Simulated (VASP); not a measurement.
Input of a VASP 6.6.1 run:

Contents of INCAR:

```
PREC = Accurate
ENCUT = 520
EDIFF = 1E-7
ISMEAR = 0
SIGMA = 0.1
LREAL = F
LASPH = T
NELM = 100
ALGO = Fast
ISIF = 2
LWAVE = F
LCHARG = F
GGA = PS
NBANDS = 24
```

Contents of KPOINTS:

```
regular mesh
0
Gamma
  14 14 10
```

POSCAR

```
HRh
1.0
    2.0546939590      2.0546939590      0.0000000000
   -2.0546939590      2.0546939590      0.0000000000
    0.0000000000      0.0000000000      3.8438865907
H Rh
2 2
Direct
    0.5000000000      0.5000000000      0.0000000000
    0.0000000000      0.0000000000      0.5000000000
    0.0000000000      0.0000000000      0.0000000000
    0.5000000000      0.5000000000      0.5000000000
```

Potentials or basis: VASP PAW PBE potentials, release 64 (H, Rh_pv).

The run is started by

```sh
$ cat potpaw_PBE.64/H/POTCAR potpaw_PBE.64/Rh_pv/POTCAR > POTCAR
$ mpirun -np 1 vasp_std > vasp.out
```

(1) What does it give for the pressure?

(2) Estimate the band gap on the k mesh.

Answers

(1) -4.7 GPa.

(2) none (metal or under the smearing width).

Caveat: the PAW data sets were made with another functional, which shifts forces and pressure a little.

Timing: the PBEsol single point behind this (4 atoms in its input) took 62 s of wall time on one MPI rank of Intel Xeon 6975P-C (Granite Rapids). The host was shared, so the time is rough.
